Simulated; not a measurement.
## Strain and field gradients in Sn2S3

Cell: a COD entry whose atoms were relaxed with PBE, the cell held.

```xyz
20
Lattice="8.8640 0.0000 0.0000 0.0000 3.7470 0.0000 0.0000 0.0000 14.0200" Properties=species:S:1:pos:R:3 pbc="T T T"
Sn    1.4740    0.9367   13.2876
Sn    7.3900    2.8102    0.7324
Sn    5.9060    0.9367    7.7424
Sn    2.9580    2.8102    6.2776
Sn    4.3449    2.8102   11.6415
Sn    4.5191    0.9367    2.3785
Sn    8.7769    2.8102    9.3885
Sn    0.0871    0.9367    4.6315
S     2.5628    0.9367   11.0151
S     6.3012    2.8102    3.0049
S     6.9948    0.9367   10.0149
S     1.8692    2.8102    4.0051
S     8.6921    2.8102   12.5039
S     0.1719    0.9367    1.5161
S     4.2601    2.8102    8.5261
S     4.6039    0.9367    5.4939
S     3.0371    2.8102    0.0825
S     5.8269    0.9367   13.9375
S     7.4691    2.8102    6.9275
S     1.3949    0.9367    7.0925
```

Atom numbers follow the list; atoms alike are taken as one site, whose name carries the number of the first.

Level of theory: DFT, PBE, plane waves and PAW, scalar-relativistic, 420 eV cutoff, Γ-centred 4×9×3 k-points, Fermi–Dirac smearing 0.02 eV.

The cell is stretched along z (the third Cartesian axis of the run's cell), x and y held, and the ions relax again each time.

4 of the 5 sets of like atoms are followed.

| strain along z (%) | Sn1: V along z (10²¹ V/m²) | Sn5: V along z (10²¹ V/m²) | S9: V along z (10²¹ V/m²) | S13: V along z (10²¹ V/m²) |
| --- | --- | --- | --- | --- |
| -3 | ? | ? | ? | ? |
| -2 | -1.83 | 9.55 | 1.10 | -1.00 |
| -1 | -1.66 | 9.96 | 0.97 | -1.19 |
| 0 | -1.37 | 10.60 | 0.79 | -1.31 |
| +1 | -1.20 | 10.70 | 0.68 | -1.43 |
| +2 | -0.96 | 10.98 | 0.53 | -1.55 |
| +3 | -0.80 | 11.08 | 0.40 | -1.65 |

**Question.** Estimate the row at -3 % from the others.

**Answer.** Sn1: -2.04; Sn5: 9.00; S9: 1.25; S13: -1.05. Worked for Sn1: a straight line through the other 6 rows has a slope of 0.212 × 10²¹ V/m² per per cent of strain and gives -2.05 at -3 %, against -2.04 from the run, so the response is nearly linear here. Worked for Sn5: a straight line through the other 6 rows has a slope of 0.309 × 10²¹ V/m² per per cent of strain and gives 9.40 at -3 %, against 9.00 from the run; the rows don't lie on one smooth curve, and relaxations that stop at forces of about 0.02 eV/Å can cause such scatter.

Without spin–orbit coupling (the program notes it for Sn) the gradients can shift by some per cent, and by up to a factor of two, as the program warns.

Run times: 7 timed runs behind this (inputs of 20 atoms) took 1.7 to 2.9 min of wall time each (median 2.4 min), on 4 threads of Arm Neoverse V1. Launch command: `dft run input.yaml --threads 4 --pin off --max-ram 8192MiB --backend cpu --events-out ev --progress --plain --runs-dir out`. The hosts were shared, and the program was a development build.
